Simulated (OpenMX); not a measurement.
Runs of OpenMX 3.8.5 on NbRu. Symmetry: P4/mmm, No. 123, tetragonal system. The conventional cell has a = 3.311 Å, b = 3.311 Å, c = 3.184 Å, α = 90.00°, β = 90.00°, γ = 90.00°. Ru (site symmetry 4/mmm) has 8 Nb at 2.83 Å and 2 Ru at 3.18 Å as nearest neighbours. Nb (site symmetry 4/mmm) is surrounded by 8 Ru at 2.83 Å and 2 Nb at 3.18 Å. 

```tsv
cell	gap on the mesh (eV)	pressure (GPa)
P4/mmm, 17.46 Å³/atom	none	-14.4
P4/mmm, 16.79 Å³/atom	none	(a)
Pm-3m, 16.14 Å³/atom	none	1.8
P4/mmm, 14.87 Å³/atom	none	26.6
P4/mmm, 15.5 Å³/atom	none	(b)
```

Alike in all rows: task single point; level PBE; potentials or basis OpenMX 2013 PBE set, Ru7.0-s3p2d2, Nb7.0-s3p2d2, grid cutoff 400 Ry; no spin polarisation; k mesh 7 × 7 × 7; smearing fermi-dirac 0.05 eV.

Task: Fill in the values left out.

Result: (a) -7.1; (b) 13.0.

Caveats: the basis of atomic orbitals isn't converged, which shifts pressures, moduli and gaps.

A k mesh can miss the band edges, and the runs leave out spin-orbit coupling on Nb, Ru.

A gap of «none» marks a metal or a gap under the smearing width.

Timing: 5 timed runs behind this (PBE single point; inputs of 2 atoms) took 1.7 to 1.9 min of wall time each (median 1.8 min), on one thread of Arm Neoverse V1. Launch command: `openmx NbRu.dat -nt 1 > NbRu.std`. The hosts were shared with other jobs.
